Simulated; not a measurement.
# Levels at Γ against strain in K2Se

```
CELL_PARAMETERS angstrom
0.00000 3.83800 3.83800
3.83800 0.00000 3.83800
3.83800 3.83800 0.00000
ATOMIC_POSITIONS crystal
K 0.25000 0.25000 0.25000
K 0.75000 0.75000 0.75000
Se 0.00000 0.00000 0.00000
```

Atom numbers follow the list: K1, K2, Se3.

The conventional cell has a = 7.676 Å, b = 7.676 Å, c = 7.676 Å, α = 90.00°, β = 90.00°, γ = 90.00°. Around K (atom 1) lie 4 Se at 3.32 Å. Around Se (atom 3) lie 8 K at 3.32 Å.

The cell is COD entry 1011376, as deposited and not checked against the literature; nothing was relaxed.

All numbers below come from an electronic-structure code, DFT, LDA, all-electron LAPW, scalar-relativistic.

The runs use a Γ-centred 6×6×6 k mesh, Fermi–Dirac smearing of 0.03 eV, basis error target 1 meV/atom, no spin polarisation.

The cell is scaled evenly. Fractional coordinates are held (clamped ions).

The valence-band top of this crystal doesn't lie at Γ but 0.14 eV above the top filled level there.

Only quantities that a quadratic follows smoothly over the whole series are listed; rougher ones are left out.

```csv
ln(V/Vcell),direct gap at Γ (eV),smallest gap on mesh and path (eV)
-0.0619,2.219,2.020
-0.0408,2.156,1.977
-0.0202,2.095,1.936
0.0000,2.038,1.896
0.0100,2.010,1.876
0.0198,1.982,1.857
0.0392,1.930,1.818
0.0583,1.879,1.781
```

**Question.** Fit the series and give the slopes at zero strain.

**Answer.** Least-squares fits y = p0 + p1 x + p2 x² to the rows give direct gap at Γ (eV): p1 = -2.82, p2 = 1.7; smallest gap on mesh and path (eV): p1 = -1.99, p2 = 0.26. So dEg/dln V = -2.8 eV for the direct gap at Γ, which isn't the fundamental gap here: that one has dEg/dln V = -2.0 eV. Semilocal gaps are too small, but their slopes carry over better.

**Question.** One run, at ln(V/Vcell) = -0.0101, is withheld. Predict its row.

**Answer.** The fits give 2.066, 1.916; the run gave 2.066, 1.916.

Run times: 9 timed runs behind this (inputs of 3 atoms) took 8.3 to 20 s of wall time each (median 8.8 s), on one thread of Arm Neoverse V1 or Arm Neoverse V2. Launch command: `dft run input.yaml --threads 1 --pin off --max-ram 4096MiB --backend cpu --events-out ev --progress --plain --runs-dir out`. The hosts were shared, and the program was a development build.
